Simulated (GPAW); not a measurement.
TaSi2:

```
Ta Si
1.0
     4.78390    0.00000    0.00000
    -2.39195    4.14298    0.00000
     0.00000    0.00000    6.57000
Ta Si
3 6
Direct
  0.00000 0.50000 0.33333
  0.50000 0.50000 0.66667
  0.50000 0.00000 0.00000
  0.31794 0.15897 0.33333
  0.15897 0.84103 0.66667
  0.84103 0.68206 0.00000
  0.68206 0.84103 0.33333
  0.84103 0.15897 0.66667
  0.15897 0.31794 0.00000
```

```yaml
Program: GPAW 26.7.0
Task: relaxation of cell and atoms
Functional: PBEsol
Dispersion: D3
Potentials_or_basis: PAW data sets generated in the run's folder for this functional
Cutoff: 600 eV
Basis: pw
k_mesh: 4 × 4 × 3
Occupations: fermi-dirac, width 0.05 eV
Spin: no spin polarisation
```

At the start: pressure -5.3 GPa; volume 14.47 Å³/atom.

**Question.** Where does the relaxation end?

**Answer.** Over 10 steps the energy falls by 6.6 meV/atom and the volume is 14.08 Å³/atom (-2.7 %); space group P6_422 (No. 181, to 0.05 Å).

The path:
```csv
step,energy change (eV),largest force (eV/Å),pressure (GPa),volume (Å³)
1,0.0000,0.0096,-5.31,130.21
2,-0.0094,0.0078,-4.87,129.92
3,-0.0581,0.0092,0.17,126.69
4,-0.0582,0.0064,0.02,126.78
5,-0.0585,0.0001,-0.12,126.86
6,-0.0590,0.0112,-0.21,126.90
7,-0.0593,0.0179,-0.14,126.84
8,-0.0594,0.0165,-0.03,126.76
9,-0.0594,0.0110,0.03,126.73
10,-0.0594,0.0046,0.05,126.72
```

Final structure:
```yaml
crystal:
  lattice:
    - [4.73435, 0.00000, 0.00000]
    - [-2.36718, 4.10007, 0.00000]
    - [0.00000, 0.00000, 6.52807]
  atoms:
    - { symbol: Ta, position: [0.00000, 0.50000, 0.33333] }
    - { symbol: Ta, position: [0.50000, 0.50000, 0.66667] }
    - { symbol: Ta, position: [0.50000, 0.00000, 0.00000] }
    - { symbol: Si, position: [0.31825, 0.15912, 0.33333] }
    - { symbol: Si, position: [0.15912, 0.84088, 0.66667] }
    - { symbol: Si, position: [0.84088, 0.68175, 0.00000] }
    - { symbol: Si, position: [0.68175, 0.84088, 0.33333] }
    - { symbol: Si, position: [0.84088, 0.15912, 0.66667] }
    - { symbol: Si, position: [0.15912, 0.31825, 0.00000] }
```

Caveat: the k mesh is coarse (spacing up to 0.38 Å⁻¹), so the values aren't converged; the real-space grid changes only in steps as the cell moves; pairwise dispersion overbinds metals, which lowers pressure and volume.

The PBEsol+D3 cell relaxation behind this (9 atoms in its input) took 9.9 min of wall time on one thread of Arm Neoverse V1. The host was shared with other jobs, which can slow a run.
